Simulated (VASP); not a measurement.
A run of VASP 6.6.1:

The input POSCAR:

```
YSb
1.0
    0.0000000000      3.0950000000      3.0950000000
    3.0950000000      0.0000000000      3.0950000000
    3.0950000000      3.0950000000      0.0000000000
Sb Y
1 1
Direct
    0.0066735787     -0.0020716026     -0.0030365705
    0.5066724213      0.4979306026      0.4969635705
```

INCAR.step1

```
  ALGO = Normal
  EDIFF = 1E-4
  ENCUT = 520
  GGA = PE
  ISMEAR = -1
  LASPH = True
  LCHARG = False
  LDAU = True
  LDAUJ = 0 0
  LDAUL = -1 2
  LDAUTYPE = 2
  LDAUU = 0 3
  LMAXMIX = 4
  LREAL = False
  LWAVE = True
  NBANDS = 15
  NELM = 150
  PREC = Accurate
  SIGMA = 0.05
```

INCAR.step2

```
  ALGO = Normal
  EDIFF = 1E-6
  ENCUT = 520
  ISIF = 2
  ISMEAR = -1
  ISTART = 1
  LASPH = True
  LCHARG = False
  LDAU = True
  LDAUJ = 0 0
  LDAUL = -1 2
  LDAUPRINT = 1
  LDAUTYPE = 2
  LDAUU = 0 3
  LMAXMIX = 4
  LMIXTAU = True
  LREAL = False
  LWAVE = False
  METAGGA = R2SCAN
  NBANDS = 15
  NELM = 150
  PREC = Accurate
  SIGMA = 0.05
```

KPOINTS

```
k-points
0
Gamma
  6 6 6
```

Potentials or basis: VASP PAW PBE potentials, release 64 (Sb, Y_sv).

Launch:

```sh
$ cat potpaw_PBE.64/Sb/POTCAR potpaw_PBE.64/Y_sv/POTCAR > POTCAR
$ cp INCAR.step1 INCAR
$ mpirun -np 1 vasp_std > vasp.out
$ cp INCAR.step2 INCAR
$ mpirun -np 1 vasp_std > vasp.out
```

Hardware: 1 thread of Intel(R) Xeon(R) 6975P-C (Granite Rapids) (shared host).

Task: How long does it take, and how much memory?

Result: It took 44 s on 1 thread of Intel(R) Xeon(R) 6975P-C (Granite Rapids) (shared host), peak memory 0.23 GiB. Counts: scf iterations 11, k points 16.
